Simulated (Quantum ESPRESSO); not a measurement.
## InP under changes of volume

One of the cells (25.728 Å³/atom); the others are scaled copies at fixed shape and fractional positions:

```xyz
4
Lattice="4.1681 0.0000 0.0000 -2.0841 3.6097 0.0000 0.0000 0.0000 6.8400" Properties=species:S:1:pos:R:3 pbc="T T T"
In    0.0000    2.4065    0.0013
In    2.0841    1.2032    3.4213
P     0.0000    2.4065    2.5637
P     2.0841    1.2032    5.9837
```

Measurements of this composition are mostly on another form, of space group No. 216.

```yaml
Program: Quantum ESPRESSO 7.5
Functional: LDA
Potentials_or_basis: GBRV 1.5 LDA
Cutoff: 762 eV
Density_cutoff: 6095 eV
k_mesh: 7 × 7 × 4
Occupations: fermi-dirac, width 0.05 eV
Spin: no spin polarisation
```

```tsv
volume (Å³/atom)	energy over the lowest point (meV/atom)	pressure (GPa)	gap on the mesh (eV)
24.184	?	?	?
24.699	0.00	-0.1	0.62
25.213	2.36	-1.5	0.51
25.728	8.95	-2.8	0.40
26.242	19.31	-3.9	0.29
26.757	33.00	-4.8	0.19
27.272	49.61	-5.7	0.09
```

What does the run at 24.184 Å³/atom give?

Energy over the lowest point 2.40 meV/atom; pressure 1.4 GPa; gap on the mesh 0.74 eV.

Worked out: A Birch-Murnaghan fit of order 3 (a polynomial in V^(-2/3)) to the other rows has its minimum at 24.69 Å³/atom, just outside them, with B0 = V·E''(V) = 72 GPa and B' = 5.0 at fixed shape and positions, which overstates the stiffness. It gives 2.47 meV/atom at 24.184 Å³/atom, against the run's 2.40, and -dE/dV = 1.6 GPa, against 1.4.

Energies are extrapolated to zero smearing.

Caveats: spin-orbit coupling is left out, which moves the levels of the heavy elements.

Cost: 7 timed runs behind this (LDA single point; inputs of 4 atoms) took 24 to 26 s of wall time each (median 25 s), on 2 MPI ranks of Intel Xeon 6975P-C (Granite Rapids). Launch command: `OMP_NUM_THREADS=1 mpirun -n 2 pw.x -nk 2 -in pw.in > pw.out`. The hosts were shared with other jobs, which can slow a run.
